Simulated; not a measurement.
**HgF: do energies and stresses tell the same story?**

Theory: DFT PBEsol, scalar-relativistic, plane waves, PAW.

Settings: cutoff 420 eV, Γ-centred mesh 10×10×10 on the computed 4-atom cell, Gaussian smearing of 0.02 eV; no spin polarisation.

Relaxed cell: I4/mmm, a = 3.677 Å, b = 3.677 Å, c = 10.883 Å, α = 90.00°, β = 90.00°, γ = 90.00°, 4 atoms in the primitive cell. Whether it is the stable form of this composition wasn't checked.

Energies at zero smearing and pressures from the stress tensor, at volumes with shape and atoms relaxed:
```json
{"V (Å³/atom)": "17.290", "E − E(first) (meV/atom)": "0.00", "P (GPa)": "2.50"}
{"V (Å³/atom)": "17.842", "E − E(first) (meV/atom)": "-6.06", "P (GPa)": "1.12"}
{"V (Å³/atom)": "18.393", "E − E(first) (meV/atom)": "-7.90", "P (GPa)": "0.01"}
{"V (Å³/atom)": "18.945", "E − E(first) (meV/atom)": "-6.49", "P (GPa)": "-0.81"}
{"V (Å³/atom)": "19.497", "E − E(first) (meV/atom)": "-2.54", "P (GPa)": "-1.51"}
```

Task: Check P = −dE/dV between neighbouring volumes, and get the bulk modulus from the pressures alone.

Result: With 1 eV/Å³ = 160.2 GPa:
```json
{"middle V (Å³/atom)": "17.566", "−ΔE/ΔV (GPa)": "1.759", "mean P (GPa)": "1.810"}
{"middle V (Å³/atom)": "18.118", "−ΔE/ΔV (GPa)": "0.536", "mean P (GPa)": "0.567"}
{"middle V (Å³/atom)": "18.669", "−ΔE/ΔV (GPa)": "-0.411", "mean P (GPa)": "-0.400"}
{"middle V (Å³/atom)": "19.221", "−ΔE/ΔV (GPa)": "-1.146", "mean P (GPa)": "-1.160"}
```

The two differ by 0.05 GPa at most. The mean of two end pressures misses the average over a step by about ΔV² P″/12, up to 0.03 GPa here; with that taken off 0.03 GPa remains, from the finite cutoff, the mesh or the relaxation's tolerance. Around V = 18.393 Å³/atom, the two neighbours give B = −V ΔP/ΔV = 18.393 × 1.94 / 1.104 = 32.3 GPa, against B0 = 31.4 GPa from the Birch–Murnaghan fit of the energies.

Spin–orbit coupling is left out, which can shift energies with elements as heavy as these.

Cost: 6 runs of about 8.1 core-minutes in all, on Intel Xeon Platinum 8259CL (Skylake/Cascade Lake) (shared hosts).